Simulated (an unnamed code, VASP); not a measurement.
One calculation of TaH2, two programs

```
Ta H
1.0
     0.00000    2.25800    2.25800
     2.25800    0.00000    2.25800
     2.25800    2.25800    0.00000
Ta H
1 2
Direct
  0.00000 0.00000 0.00000
  0.75000 0.75000 0.75000
  0.25000 0.25000 0.25000
```

The cell comes from a database or a generator and needn't be the stable form of this composition.

Alike in both runs: task single point; functional PBEsol; k mesh 9 × 9 × 9; occupations fermi-dirac, width 0.05 eV; no spin polarisation.

```csv
,VASP,unnamed code
version,VASP 6.6.1,unnamed code
potentials or method,"VASP PAW PBE potentials, release 64 (Ta_pv, H)","plane waves, PAW"
plane-wave cutoff (eV),520,630
valence electrons in the cell,13,15
```

|  | VASP | unnamed code | unnamed code less VASP |
| --- | --- | --- | --- |
| pressure (GPa) | -2.7 | -3.0 | -0.28 |

The two sets of potentials don't hold the same shells in valence.

Caveats: the PAW data sets were made with another functional, which shifts forces and pressure a little (VASP). The runs have no spin-orbit coupling, so splittings on Ta are missing.
